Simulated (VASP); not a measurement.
Input of a VASP 6.6.1 run:

Contents of POSCAR:

```
ZnCdSe2
1.0
    4.1504522600      0.0000000000      0.0000000000
    0.0000000000      4.1504522600      0.0000000000
    0.0000000000      0.0000000000      5.9619723100
Cd Se Zn
1 2 1
Direct
    0.0000000000      0.0000000000      0.0000000000
    0.5000000000      0.0000000000      0.2739225900
    0.0000000000      0.5000000000      0.7260774100
    0.5000000000      0.5000000000      0.5000000000
```

The input INCAR.step1:

```
PREC = Accurate ; ENCUT = 520
EDIFF = 1E-5 ; ISMEAR = -1
SIGMA = 0.05 ; LREAL = F
LASPH = T ; NELM = 100
ALGO = Normal ; ISIF = 2
LWAVE = T ; LCHARG = F
NBANDS = 26 ; GGA = PE
```

INCAR.step2

```
PREC = Accurate ; ENCUT = 520
EDIFF = 1E-6 ; ISMEAR = -1
SIGMA = 0.05 ; LREAL = F
LASPH = T ; NELM = 100
ALGO = Normal ; ISIF = 2
LWAVE = F ; LCHARG = F
GGA = PE ; LHFCALC = T
HFSCREEN = 0.2 ; AEXX = 0.15
PRECFOCK = Fast ; NBANDS = 26
ISTART = 1
```

KPOINTS

```
Automatic mesh
0
Gamma
  4 4 3
```

Potentials or basis: VASP PAW PBE potentials, release 64 (Cd, Se, Zn).

Command:

```console
$ cat potpaw_PBE.64/Cd/POTCAR potpaw_PBE.64/Se/POTCAR potpaw_PBE.64/Zn/POTCAR > POTCAR
$ cp INCAR.step1 INCAR
$ mpirun -np 1 vasp_std > vasp.out
$ cp INCAR.step2 INCAR
$ mpirun -np 1 vasp_std > vasp.out
```

Task: What does it give for the largest force?

Result: 0.050 eV/Å.

Task: Estimate the pressure.

Result: 1.2 GPa.

Task: Predict the band gap on the k mesh.

Result: 1.39 eV, direct.

Forces in eV/Å, atoms in the order of the input:
```
Cd   0.000  0.000  0.000
Se   0.000  0.000 -0.050
Se   0.000  0.000  0.050
Zn   0.000  0.000  0.000
```

Caveat: the PAW data sets were made with another functional, which shifts forces and pressure a little.

Timing: the HSE(alpha single point behind this (4 atoms in its input) took 11 min of wall time on one MPI rank of Intel Xeon 6975P-C (Granite Rapids). The host was shared, so the time is rough.
